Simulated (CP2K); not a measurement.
SnS under changes of volume

One of the cells (24.863 Å³/atom); the others are scaled copies at fixed shape and fractional positions:

```xyz
4
Lattice="6.1032 0.0000 0.0000 -4.6936 3.9012 0.0000 0.0000 0.0000 4.1770" Properties=species:S:1:pos:R:3 pbc="T T T"
Sn   -3.3980    3.4330    3.1327
Sn    4.8076    0.4681    1.0442
S    -0.9255    2.5397    3.1327
S     2.3351    1.3615    1.0442
```

Measurements of this composition are mostly on another form, of space group No. 62.

| Quantity | Value |
| --- | --- |
| Program | CP2K 2026.2 |
| Functional | PBE |
| Potentials or basis | POTENTIAL_UZH Sn GTH-PBE-q4, S GTH-PBE-q6; TZVP-MOLOPT-PBE-GTH basis |
| Density cutoff | 6123 eV |
| k mesh | 7 × 7 × 7 |
| Occupations | fermi-dirac, width 0.05 eV |
| Spin | no spin polarisation |

```csv
volume (Å³/atom),energy over the lowest point (meV/atom),pressure (GPa),gap on the mesh (eV),largest force (eV/Å)
23.371,13.86,3.5,0.61,0.303
23.869,5.20,2.1,0.69,0.213
24.366,0.72,0.8,0.77,0.212
24.863,0.00,-0.3,0.85,0.323
25.360,?,?,?,?
25.858,8.34,-2.3,0.95,0.524
26.355,16.75,-3.1,1.00,0.615
```

Q: What does the run at 25.360 Å³/atom give?

A: Energy over the lowest point 2.65 meV/atom; pressure -1.4 GPa; gap on the mesh 0.91 eV; largest force 0.427 eV/Å.

Worked out: A Birch-Murnaghan fit of order 3 (a polynomial in V^(-2/3)) to the other rows has its minimum at 24.71 Å³/atom with B0 = V·E''(V) = 56 GPa and B' = 4.3 at fixed shape and positions, which overstates the stiffness. It gives 2.65 meV/atom at 25.360 Å³/atom, against the run's 2.65, and -dE/dV = -1.4 GPa, against -1.4. A parabola through the other rows of the gap, of slope 2.86 eV per unit of ln V there, gives 0.90 eV, against the run's 0.91.

Energies are extrapolated to zero smearing.

Caveats: spin-orbit coupling is left out, which moves the levels of the heavy elements; an odd mesh through Γ misses points on the zone boundary, where band edges often lie; the cell was measured hot, at 905 K; the basis of atomic orbitals isn't converged, which shifts pressures, moduli and gaps.

Timing: 7 timed runs behind this (PBE single point; inputs of 4 atoms) took 21 to 27 s of wall time each (median 22 s), on one thread of Arm Neoverse V2. Launch command: `OMP_NUM_THREADS=1 cp2k.psmp -i sns_eos.inp -o sns_eos.out`. The hosts were shared with other jobs, which can slow a run.
